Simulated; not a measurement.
**Elastic constants of AlAs (F-43m), step by step**

```
Al As
1.0
     0.00000    2.83895    2.83895
     2.83895    0.00000    2.83895
     2.83895    2.83895    0.00000
Al As
1 1
Cartesian
  0.0000 0.0000 0.0000
  4.2584 4.2584 4.2584
```

Level of theory, where no other is named: r²SCAN, all-electron LAPW, scalar-relativistic. k mesh 8×8×8, fixed occupations, basis error target 1 meV/atom. The cell was relaxed by PAW under this functional.

The cell is cubic and carries a residual pressure of 0.03 GPa at this level. Each strain component that symmetry leaves independent is applied at ±0.008 and ±0.016, the ions relax wherever a strain frees them, and the stress (tension positive, GPa) is read. Shears are engineering strains, γ = 2ε.

```
strain    size      σxx      σyy      σzz      σyz     σxz     σxy
    xx  -0.016  -1.9244  -0.9741  -0.9741   0.0000  0.0000  0.0000
    xx  -0.008  -0.9737  -0.4901  -0.4901   0.0000  0.0000  0.0000
    xx  +0.008   0.8942   0.3954   0.3954   0.0000  0.0000  0.0000
    xx  +0.016   1.8104   0.7988   0.7988   0.0000  0.0000  0.0000
    yz  -0.016  -0.0295  -0.0434  -0.0434  -0.9294  0.0000  0.0000
    yz  -0.008  -0.0328  -0.0363  -0.0363  -0.4646  0.0000  0.0000
    yz  +0.008  -0.0328  -0.0363  -0.0363   0.4646  0.0000  0.0000
    yz  +0.016  -0.0295  -0.0434  -0.0434   0.9294  0.0000  0.0000
```

The slope is [8(σ(+δ) − σ(−δ)) − (σ(+2δ) − σ(−2δ))]/(12δ), and the program imposes the crystal's symmetry on the matrix.

(1) What are the independent elastic constants?

(2) Do they meet the Born conditions?

(3) What moduli does a random aggregate of grains have?

(4) With the density of 3.698 g/cm³, how fast does sound travel, and what Debye temperature follows?

(5) How far do the constants move if PAW replaces LAPW in the same cell?

Results:

(1) C11 = 116.8, C12 = 55.3, C44 = 58.1 GPa.

(2) C11 − C12 = 61.4, C11 + 2C12 = 227.4 and C44 = 58.1 GPa must all be positive, so the crystal is elastically stable; that says nothing yet of its phonons.

(3) B = (C11 + 2C12)/3 = 75.8 GPa. G_V = (C11 − C12 + 3C44)/5 = 47.1 and G_R = 5(C11 − C12)C44/(4C44 + 3(C11 − C12)) = 42.8, so G_H = 45.0 GPa. Then E = 9BG/(3B + G) = 112.6 GPa, ν = (3B − 2G)/(6B + 2G) = 0.252 and B/G = 1.69, on the brittle side of Pugh's 1.75 (a rule of thumb, made for metals; it doesn't predict ductility here).

(4) 

| direction | slow (m/s) | middle (m/s) | fast (m/s) |
| --- | --- | --- | --- |
| [100] | 3963 | 3963 | 5619 |
| [110] | 2882 | 3963 | 6243 |
| [111] | 3282 | 3282 | 6437 |

The mean of v⁻³ over directions and branches gives v_m = 3843 m/s and θ_D = (ħ/k_B) v_m (6π²n)^(1/3) = 403 K, n being atoms per volume. Young's modulus spans 81 to 139 GPa over directions, and the universal anisotropy index is 0.50.

(5) 

```json
{"constant": "C11", "LAPW (GPa)": "116.8", "PAW (GPa)": "116.8", "difference": "0.0"}
{"constant": "C12", "LAPW (GPa)": "55.3", "PAW (GPa)": "55.5", "difference": "0.2"}
{"constant": "C44", "LAPW (GPa)": "58.1", "PAW (GPa)": "58.2", "difference": "0.1"}
```

Keep in mind: constants at zero field, no piezoelectric stiffening; the frozen-core PAW files of the compared runs were fitted under PBE, their cores solved anew for this functional.

Of two timed runs behind this (r2SCAN elastic-constant; inputs of 2 atoms), the shorter took 2.8 min of wall time and the longer 7.9 min, on one thread of Arm Neoverse V1. Launch command: `dft run input.yaml --threads 1 --pin off --max-ram 2560MiB --backend cpu --events-out ev --progress --plain --runs-dir out`. The hosts were shared, and the program was a development build.
